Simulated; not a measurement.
# YS: a single-point run

Aim: a sound single-point run of YS. The structure is shown as the input types it.

Method: DFT, PBEsol, PAW with the program's default frozen-core files, scalar-relativistic.

### 1 The system as given

It takes space group Fm-3m (No. 225, cubic). Conventional cell: a = 5.487 Å, b = 5.487 Å, c = 5.487 Å, α = 90.00°, β = 90.00°, γ = 90.00°. Y (site symmetry m-3m) is surrounded by 6 S at 2.74 Å. S (site symmetry m-3m) has 6 Y at 2.74 Å as nearest neighbours.

Coordinates:

```xyz
2
Lattice="0.0000 2.7437 2.7437 2.7437 0.0000 2.7437 2.7437 2.7437 0.0000" Properties=species:S:1:pos:R:3 pbc="T T T"
Y     2.7437    2.7437    2.7437
S     0.0000    0.0000    0.0000
```

### 2 The calculation

input.yaml

```yaml
crystal:
  lattice:
    - [0.0, 2.74365, 2.74365]
    - [2.74365, 0.0, 2.74365]
    - [2.74365, 2.74365, 0.0]
  atoms:
    - { symbol: "Y", position: [0.5, 0.5, 0.5] }
    - { symbol: S, position: [0.0, 0.0, 0.0] }
kpoints:
  mp_grid: { grid: [8, 8, 8] }
  band_path:
    path:
      - [0.0, 0.0, 0.0]
      - [0.5, 0.0, 0.5]
      - [0.625, 0.25, 0.625]
      - [0.375, 0.375, 0.75]
      - [0.0, 0.0, 0.0]
      - [0.5, 0.5, 0.5]
      - [0.5, 0.25, 0.75]
      - [0.5, 0.0, 0.5]
    npoints: 5
scf:
  occupations: { method: fermi_dirac, width: 0.01 }
  mixing: { algorithm: anderson, beta: 0.005, ndim: 1 }
  max_iter: 80
hamiltonian:
  xc: pbesol
  pseudopotentials: { kind: paw }
output:
  forces: true
  stress: true
  eigenvalues: true
  efg: { contact_densities: true }
```

On the command line:

```sh
$ dft run input.yaml --threads 1 --pin off --max-ram 2048MiB --backend cpu --events-out ev --progress --plain --runs-dir out
```

What happens when this is run?

This run ends as converged, with warnings (gradients without spin orbit). That alone doesn't make the input a sound one.

In the input, scf.mixing.algorithm is anderson; scf.mixing.beta is 0.005; scf.mixing.ndim is 1. The risk: mixing too weak. The residual crept for many cycles and then fell at once, which so weak a step can't do by itself: the program changed its mixing. Several mixing settings were changed at once, so this run can't tell how much each is to blame.

To check: delete scf.mixing.algorithm, scf.mixing.beta and scf.mixing.ndim (the default then holds).

Of two timed runs behind this (inputs of 2 atoms), the shorter needed 2.4 s of wall time and the longer 4.8 s, on one thread of Intel Xeon Platinum 8488C (Sapphire Rapids). The hosts were shared, so the times are rough. The program was a development build.
